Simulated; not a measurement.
## Single run: MgH$_{4}$Cl$_{2}$O$_{2}$

Launch command:

```bash
dft run input.yaml --threads 1 --pin off --max-ram 2560MiB --backend cpu --events-out ev --progress --plain --runs-dir out
```

Input:

```yaml
crystal:
  lattice:
    - [3.685535, 4.254002, 0.0]
    - [3.685535, -4.254002, 0.0]
    - [0.540473, 0.0, -3.582172]
  atoms:
    - { symbol: Mg, position: [0.0, 0.0, 0.0] }
    - { symbol: Cl, position: [0.23723, 0.23723, 0.4412] }
    - { symbol: Cl, position: [0.76277, 0.76277, 0.5588] }
    - { symbol: O, position: [0.2342, 0.7658, 0.0] }
    - { symbol: O, position: [0.7658, 0.2342, 0.0] }
    - { symbol: H, position: [0.40955, 0.80195, 0.977] }
    - { symbol: H, position: [0.19805, 0.59045, 0.023] }
    - { symbol: H, position: [0.59045, 0.19805, 0.023] }
    - { symbol: H, position: [0.80195, 0.40955, 0.977] }
  symmetry: { tolerance: 0.0003 }
kpoints:
  mp_grid: { grid: [4, 4, 8], shift: [0, 0, 0] }
magnetization:
  spin_polarized: false
scf:
  occupations: { method: fermi_dirac, width: 0.2 }
hamiltonian:
  pseudopotentials: { kind: paw }
  xc: r2scan
basis:
  ecutwfc: 500
output:
  forces: true
  stress: true
  eigenvalues: true
```

Origin of the cell: a database entry, scaled a little.

Output (shortened):

```
band count auto-derived: 30 (N_el = 40.0; filled up to band 20; 29 by the electrons, moments and atoms)
Pseudopotentials: kind: paw
Pseudopotential: Mg, paw, valence charge 10, recommended cutoff 500 eV (meta_gga), Mg.paw
Pseudopotential: Cl, paw, valence charge 7, recommended cutoff 500 eV (meta_gga), Cl.paw
Pseudopotential: O, paw, valence charge 6, recommended cutoff 500 eV (meta_gga), O.paw
Pseudopotential: H, paw, valence charge 1, recommended cutoff 500 eV (meta_gga), H.paw
Functional definition: r2SCAN
  exchange = r2scan_x(k0 = k0, k1 = k1, a1 = a1)
  correlation = r2scan_c
Crystal: 9 atoms, lattice volume = 112.325 Å³
Basis set: ecut = 500 eV, 2875 PW (Γ), exchange–correlation on 180×180×108 points (64 copies of the dense FFT grid, shifted against one another)
[… 15 lines left out …]
Initial density: superposition of atomic densities (neutral atoms: chi_scale 0, normalization atom), corrected by the library's trained network
Functional: x = r2scan, c = r2scan; τ floored in thin density (d = 2e-4 eV/Å³)
SCF iter   1: F=—  HF=-5302.059248 eV  Δρ=5.60e-3  dr2=1.99e-2  dr2_τ=3.10e-1
SCF iter   2: F=—  HF=-5301.988389 eV  Δρ=3.00e-3  dr2=4.21e-3  dr2_τ=5.13e-4  defer=120
SCF iter   3: F=—  HF=-5301.985838 eV  Δρ=8.62e-4  dr2=7.42e-4  dr2_τ=9.44e-5  defer=120
SCF iter   4: F=—  HF=-5301.985977 eV  Δρ=2.11e-4  dr2=3.74e-5  dr2_τ=6.28e-6  defer=120
SCF iter   5: F=—  HF=-5301.985983 eV  Δρ=5.58e-5  dr2=2.57e-6  dr2_τ=2.13e-7  defer=120
SCF iter   6: F=—  HF=-5301.985985 eV  Δρ=1.29e-5  dr2=1.83e-7  dr2_τ=2.36e-8  defer=120
SCF iter   7: F=-5301.985985 eV  HF=-5301.985985 eV  Δρ=2.89e-6  dr2=1.05e-8  dr2_τ=9.84e-10
SCF 1 converged in 7 iterations: F = -5301.985985 eV  dr2 = 1.05e-8
SCF converged after 7 iterations
Free energy (F): -5301.985985 eV
Harris-Foulkes:  -5301.985985 eV  (|F-HF|=6.14e-9)
Internal energy: -5301.985983 eV  (E = F + TS)
E sigma→0 (E₀):  -5301.985984 eV
Entropy (-TS):   -0.000001 eV (-0.000 meV/atom)
[… 23 lines left out …]
  atom   5  O      0.000000    -0.582426     0.000000
  atom   6  H     -0.329030    -0.084464     0.150047
  atom   7  H      0.329030    -0.084464    -0.150047
  atom   8  H      0.329030     0.084464    -0.150047
  atom   9  H     -0.329030     0.084464     0.150047
  max |Σ_I F_I| component: 1.39e-17 eV/Å
--- Stress (GPa, compression-positive) ---
        1.627881      -0.000000       1.221693
       -0.000000       2.000831      -0.000000
        1.221737      -0.000000      -0.794547
  P = ⅓ Tr σ = 0.9447 GPa (9.447 kbar)
```

Caveats: settings drawn outside the advised range, so the result may not be the system's; wide smearing.

Time: 13 s on 1 thread of Intel(R) Xeon(R) Platinum 8488C (Sapphire Rapids) (shared host), peak memory 0.71 GiB, from the program's own first density.
